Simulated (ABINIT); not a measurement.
# Au (Fm-3m) in ABINIT: equation of state

Aim: energy against volume of Au in PBE, for its equilibrium volume and stiffness.

All numbers are computed with ABINIT 10.8.3 (patched build); they aren't measurements. Logs are shortened: lines on timing, memory, paths and dates and some standing lists are left out, and cuts for length are marked. The log counts tension as positive stress, the text compression.

## Step 1: The crystal as given

The structure is cubic, space group Fm-3m (No. 225). The conventional cell has a = 4.070 Å, b = 4.070 Å, c = 4.070 Å, α = 90.00°, β = 90.00°, γ = 90.00°. Au (site symmetry m-3m) is surrounded by 12 Au at 2.88 Å.

## Step 2: Equation of state, PBE

Contents of run.abi:

```
# Datasets: one volume each
ndtset 7
getwfk -1
scalecart1 3*0.9795861087
scalecart2 3*0.9864848297
scalecart3 3*0.9932883884
scalecart4 3*1.0000000000
scalecart5 3*1.0066227096
scalecart6 3*1.0131594038
scalecart7 3*1.0196128224

# Pseudopotentials
pp_dirpath "./"
pseudos "Au.GGA_PBE-JTH.xml"

# Structure
acell 3*1.0 Angstrom
rprim
     0.0000000000     2.0350000000     2.0350000000
     2.0350000000     0.0000000000     2.0350000000
     2.0350000000     2.0350000000     0.0000000000
ntypat 1
znucl 79
natom 1
typat 1
xred
     0.0000000000     0.0000000000     0.0000000000

# Plane-wave basis
ecut 20.0
pawecutdg 40.0
pawxcdev 0

# k points
kptopt 1
ngkpt 11 11 11
nshiftk 1
shiftk 0.0 0.0 0.0

# Exchange and correlation
ixc 11

# Bands and occupations
nband 10
occopt 3
tsmear 0.05 eV

# SCF cycle
nstep 100
tolvrs 1.0e-9

# Output
iomode 3
prtwf 1
prtden 0
prteig 0
prtebands 0
enunit 1
```

Potentials or basis: JTH PAW PBE v2.0.

Launch:

```console
> abinit run.abi > log 2>&1
```

run.abo:

```text
.Version 10.8.3 of ABINIT
 DATASET    1 : space group Fm -3 m (#225); Bravais cF (face-center cubic)
================================================================================
 Values of the parameters that define the memory need for DATASET  1.
     intxc =       0    ionmov =       0      iscf =      17    lmnmax =      18
     lnmax =       6     mgfft =      24  mpssoang =       3    mqgrid =    3001
     natom =       1  nloc_mem =       2    nspden =       1   nspinor =       1
    nsppol =       1      nsym =      48    n1xccc =       1    ntypat =       1
    occopt =       3   xclevel =       2
       mpw =         470          nfft =       13824          nkpt =          56
 PAW method is used; the additional fine FFT grid is defined by:
   mgfftf=        32    nfftf =     32768
================================================================================
================================================================================
[... 71 lines left out ...]
 DATASET    7 : space group Fm -3 m (#225); Bravais cF (face-center cubic)
================================================================================
 Values of the parameters that define the memory need for DATASET  7.
     intxc =       0    ionmov =       0      iscf =      17    lmnmax =      18
     lnmax =       6     mgfft =      24  mpssoang =       3    mqgrid =    3001
     natom =       1  nloc_mem =       2    nspden =       1   nspinor =       1
    nsppol =       1      nsym =      48    n1xccc =       1    ntypat =       1
    occopt =       3   xclevel =       2
       mpw =         532          nfft =       13824          nkpt =          56
 PAW method is used; the additional fine FFT grid is defined by:
   mgfftf=        32    nfftf =     32768
================================================================================
================================================================================

--------------------------------------------------------------------------------
------------- Echo of variables that govern the present computation ------------
--------------------------------------------------------------------------------
 -outvars: echo values of preprocessed input variables --------
            acell      1.8897261259E+00  1.8897261259E+00  1.8897261259E+00 Bohr
              amu      1.96966540E+02
             ecut      2.00000000E+01 Hartree
           enunit           1
           getwfk          -1
                       outvar_i_n : Printing only first  50 k-points.
              ixc          11
           jdtset        1    2    3    4    5    6    7
                       outvar_i_n : Printing only first  50 k-points.
         kptrlatt       11    0    0      0   11    0      0    0   11
          kptrlen1     5.86021543E+01
          kptrlen2     5.90148591E+01
          kptrlen3     5.94218710E+01
          kptrlen4     5.98233823E+01
          kptrlen5     6.02195752E+01
          kptrlen6     6.06106224E+01
          kptrlen7     6.09966877E+01
            natom           1
            nband          10
           ndtset           7
            ngfft          24      24      24
          ngfftdg          32      32      32
             nkpt          56
            nstep         100
             nsym          48
           ntypat           1
                       prtocc : prtvol=0, do not print more k-points.
           occopt           3
        pawecutdg      4.00000000E+01 Hartree
         pawxcdev           0
           prtden           0
        prtebands           0
           prteig           0
            rprim1     0.0000000000E+00  1.9934577312E+00  1.9934577312E+00
                       1.9934577312E+00  0.0000000000E+00  1.9934577312E+00
                       1.9934577312E+00  1.9934577312E+00  0.0000000000E+00
            rprim2     0.0000000000E+00  2.0074966284E+00  2.0074966284E+00
                       2.0074966284E+00  0.0000000000E+00  2.0074966284E+00
                       2.0074966284E+00  2.0074966284E+00  0.0000000000E+00
            rprim3     0.0000000000E+00  2.0213418704E+00  2.0213418704E+00
                       2.0213418704E+00  0.0000000000E+00  2.0213418704E+00
                       2.0213418704E+00  2.0213418704E+00  0.0000000000E+00
            rprim4     0.0000000000E+00  2.0350000000E+00  2.0350000000E+00
                       2.0350000000E+00  0.0000000000E+00  2.0350000000E+00
                       2.0350000000E+00  2.0350000000E+00  0.0000000000E+00
            rprim5     0.0000000000E+00  2.0484772140E+00  2.0484772140E+00
                       2.0484772140E+00  0.0000000000E+00  2.0484772140E+00
                       2.0484772140E+00  2.0484772140E+00  0.0000000000E+00
            rprim6     0.0000000000E+00  2.0617793867E+00  2.0617793867E+00
                       2.0617793867E+00  0.0000000000E+00  2.0617793867E+00
                       2.0617793867E+00  2.0617793867E+00  0.0000000000E+00
            rprim7     0.0000000000E+00  2.0749120936E+00  2.0749120936E+00
                       2.0749120936E+00  0.0000000000E+00  2.0749120936E+00
                       2.0749120936E+00  2.0749120936E+00  0.0000000000E+00
          spgroup         225
           tolvrs      1.00000000E-09
           tsmear      1.83746611E-03 Hartree
            typat      1
           useylm           1
                       outvars : Printing only first  50 k-points.
            znucl       79.00000

================================================================================

 chkinp: Checking input parameters for consistency, jdtset=   1.

 chkinp: Checking input parameters for consistency, jdtset=   2.
[... 35 lines left out ...]
 getcut: wavevector=  0.0000  0.0000  0.0000  ngfft=  24  24  24
         ecut(hartree)=     20.000   => boxcut(ratio)=   2.23774

 getcut : COMMENT -
  Note that boxcut > 2.2 ; recall that boxcut=Gcut(box)/Gcut(sphere) = 2
  is sufficient for exact treatment of convolution.
  Such a large boxcut is a waste : you could raise ecut
  e.g. ecut=   25.037470 Hartrees makes boxcut=2

 Fine grid specifications (used for densities):

 getcut: wavevector=  0.0000  0.0000  0.0000  ngfft=  32  32  32
         ecut(hartree)=     40.000   => boxcut(ratio)=   2.10976

--- Pseudopotential description ------------------------------------------------
- pspini: atom type   1  psp file is ./Au.GGA_PBE-JTH.xml
 Pseudopotential format is: paw10
 basis_size (lnmax)=  6 (lmn_size= 18), orbitals=   0   0   1   1   2   2
 Spheres core radius: rc_sph= 2.50869560
 Shapefunction is SIN type: shapef(r)=[sin(pi*r/rshp)/(pi*r/rshp)]**2
 Radius for shape functions =  2.26305713
 Compensation charge density is not taken into account in XC energy/potential

   3.87212569E+02                                ecore*ucvol(ha*bohr**3)
--------------------------------------------------------------------------------

================================================================================

--- !BeginCycle
iteration_state: {dtset: 1, }
solver: {iscf: 17, nstep: 100, nline: 4, wfoptalg: 10, }
tolerances: {tolvrs: 1.00E-09, }
...
[... 161 lines left out ...]
 getcut: wavevector=  0.0000  0.0000  0.0000  ngfft=  24  24  24
         ecut(hartree)=     20.000   => boxcut(ratio)=   2.22209

 getcut : COMMENT -
  Note that boxcut > 2.2 ; recall that boxcut=Gcut(box)/Gcut(sphere) = 2
  is sufficient for exact treatment of convolution.
  Such a large boxcut is a waste : you could raise ecut
  e.g. ecut=   24.688509 Hartrees makes boxcut=2

 Fine grid specifications (used for densities):

 getcut: wavevector=  0.0000  0.0000  0.0000  ngfft=  32  32  32
         ecut(hartree)=     40.000   => boxcut(ratio)=   2.09501
--------------------------------------------------------------------------------
[... 167 lines left out ...]
 getcut: wavevector=  0.0000  0.0000  0.0000  ngfft=  24  24  24
         ecut(hartree)=     20.000   => boxcut(ratio)=   2.20687

 getcut : COMMENT -
  Note that boxcut > 2.2 ; recall that boxcut=Gcut(box)/Gcut(sphere) = 2
  is sufficient for exact treatment of convolution.
  Such a large boxcut is a waste : you could raise ecut
  e.g. ecut=   24.351458 Hartrees makes boxcut=2

 Fine grid specifications (used for densities):

 getcut: wavevector=  0.0000  0.0000  0.0000  ngfft=  32  32  32
         ecut(hartree)=     40.000   => boxcut(ratio)=   2.08066
--------------------------------------------------------------------------------
[... 844 lines left out ...]
-Cartesian components of stress tensor (GPa)         [Pressure=  7.8691E-01 GPa]
- sigma(1 1)= -7.86914457E-01  sigma(3 2)=  0.00000000E+00
- sigma(2 2)= -7.86914457E-01  sigma(3 1)=  0.00000000E+00
- sigma(3 3)= -7.86914457E-01  sigma(2 1)=  0.00000000E+00

== END DATASET(S) ==============================================================
================================================================================

 -outvars: echo values of variables after computation  --------
            acell      1.8897261259E+00  1.8897261259E+00  1.8897261259E+00 Bohr
           etotal1    -3.4150783656E+01
           etotal2    -3.4152577006E+01
           etotal3    -3.4153962003E+01
           etotal4    -3.4154987166E+01
           etotal5    -3.4155695015E+01
           etotal6    -3.4156125456E+01
           etotal7    -3.4156310038E+01
            fcart1    -0.0000000000E+00 -0.0000000000E+00 -0.0000000000E+00
            fcart2    -0.0000000000E+00 -0.0000000000E+00 -0.0000000000E+00
            fcart3    -0.0000000000E+00 -0.0000000000E+00 -0.0000000000E+00
            fcart4    -0.0000000000E+00 -0.0000000000E+00 -0.0000000000E+00
            fcart5    -0.0000000000E+00 -0.0000000000E+00 -0.0000000000E+00
            fcart6    -0.0000000000E+00 -0.0000000000E+00 -0.0000000000E+00
            fcart7    -0.0000000000E+00 -0.0000000000E+00 -0.0000000000E+00
            rprim1     0.0000000000E+00  1.9934577312E+00  1.9934577312E+00
                       1.9934577312E+00  0.0000000000E+00  1.9934577312E+00
                       1.9934577312E+00  1.9934577312E+00  0.0000000000E+00
[... 17 lines left out ...]
                       2.0749120936E+00  2.0749120936E+00  0.0000000000E+00
           strten1    -8.7696824917E-04 -8.7696824917E-04 -8.7696824917E-04
                       0.0000000000E+00  0.0000000000E+00  0.0000000000E+00
           strten2    -6.8705852012E-04 -6.8705852012E-04 -6.8705852012E-04
                       0.0000000000E+00  0.0000000000E+00  0.0000000000E+00
           strten3    -5.1918102102E-04 -5.1918102102E-04 -5.1918102102E-04
                       0.0000000000E+00  0.0000000000E+00  0.0000000000E+00
           strten4    -3.7136043814E-04 -3.7136043814E-04 -3.7136043814E-04
                       0.0000000000E+00  0.0000000000E+00  0.0000000000E+00
           strten5    -2.4142122690E-04 -2.4142122690E-04 -2.4142122690E-04
                       0.0000000000E+00  0.0000000000E+00  0.0000000000E+00
           strten6    -1.2737657284E-04 -1.2737657284E-04 -1.2737657284E-04
                       0.0000000000E+00  0.0000000000E+00  0.0000000000E+00
           strten7    -2.6746678741E-05 -2.6746678741E-05 -2.6746678741E-05
                       0.0000000000E+00  0.0000000000E+00  0.0000000000E+00
 Calculation completed.
```

It took 64 s on 1 thread of Arm Neoverse V2, shared host; peak memory 0.13 GiB.

Results:

| Quantity | Value |
| --- | --- |
| Equilibrium volume | 17.98 Å³/atom (rough: see the caveat) |
| Bulk modulus | 142 GPa (rough) |

Energy against volume, from the lowest point:
```csv
volume (Å³/atom),energy (meV/atom)
15.843,150.38
16.181,101.58
16.518,63.89
16.855,36.00
17.192,16.74
17.529,5.02
17.866,0.00
```

Caveat: pressures at fixed basis lie under the slope of the energies; the minimum lies near or beyond the end of the volumes run. Spin-orbit coupling is left out, which matters for the levels of Au.
